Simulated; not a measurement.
**KSrVO4 — 39K nuclear quadrupole resonance**

Cell: a COD entry whose atoms were relaxed with PBE, the cell held.

```yaml
crystal:
  lattice:
    - [5.86500, 0.00000, 0.00000]
    - [0.00000, 7.49100, 0.00000]
    - [0.00000, 0.00000, 10.02100]
  atoms:
    - { symbol: K, position: [0.51722, 0.59119, 0.92340] }
    - { symbol: K, position: [0.98278, 0.40881, 0.42340] }
    - { symbol: K, position: [0.01722, 0.90881, 0.07660] }
    - { symbol: K, position: [0.48278, 0.09119, 0.57660] }
    - { symbol: Sr, position: [0.97931, 0.25128, 0.80146] }
    - { symbol: Sr, position: [0.52069, 0.74872, 0.30146] }
    - { symbol: Sr, position: [0.47931, 0.24872, 0.19854] }
    - { symbol: Sr, position: [0.02069, 0.75128, 0.69854] }
    - { symbol: V, position: [0.01670, 0.47427, 0.08462] }
    - { symbol: V, position: [0.48330, 0.52573, 0.58462] }
    - { symbol: V, position: [0.51670, 0.02573, 0.91538] }
    - { symbol: V, position: [0.98330, 0.97427, 0.41538] }
    - { symbol: O, position: [0.26450, 0.98718, 0.83009] }
    - { symbol: O, position: [0.23550, 0.01282, 0.33009] }
    - { symbol: O, position: [0.76450, 0.51282, 0.16991] }
    - { symbol: O, position: [0.73550, 0.48718, 0.66991] }
    - { symbol: O, position: [0.07082, 0.25250, 0.06187] }
    - { symbol: O, position: [0.42918, 0.74750, 0.56187] }
    - { symbol: O, position: [0.57082, 0.24750, 0.93813] }
    - { symbol: O, position: [0.92918, 0.75250, 0.43813] }
    - { symbol: O, position: [0.74439, 0.94437, 0.82586] }
    - { symbol: O, position: [0.75561, 0.05563, 0.32586] }
    - { symbol: O, position: [0.24439, 0.55563, 0.17414] }
    - { symbol: O, position: [0.25561, 0.44437, 0.67414] }
    - { symbol: O, position: [0.00703, 0.57183, 0.92846] }
    - { symbol: O, position: [0.49297, 0.42817, 0.42846] }
    - { symbol: O, position: [0.50703, 0.92817, 0.07154] }
    - { symbol: O, position: [0.99297, 0.07183, 0.57154] }
```

Atoms are numbered from 1 in the order listed; like atoms form one site, named after its first atom.

All values are calculated (DFT, PBE, plane waves and PAW, scalar-relativistic, 420 eV cutoff, Γ-centred 4×3×2 k-points, Fermi–Dirac smearing 0.02 eV), not measured.

39K: I = 3/2, Q = 60.30 mb (year-2017 value). Static lattice, zero field.

Q: At which frequencies do the 39K NQR lines lie?

A: For I = 3/2 there is one line, ν = (|C_Q|/2)(1 + η²/3)^½.

```tsv
site	atoms	V_zz (10²¹ V/m²)	C_Q (MHz)	η	line frequencies (MHz)
K	1, 2, 3, 4	-1.21	-1.76	0.77	0.963
```

Q: And for K-41 (I = 3/2, Q = 73.40 mb) on K?

A: C_Q scales with Q to -2.14 MHz, with lines at 1.17 MHz.

Timing: the run behind this (28 atoms in its input) took 7.2 min of wall time on one thread of Arm Neoverse V1, with a peak memory of 1.1 GiB. Command: `dft run input.yaml --threads 1 --pin off --max-ram 3072MiB --backend cpu --events-out ev --progress --plain --runs-dir out`. The host was shared with other jobs. The program was a development build.
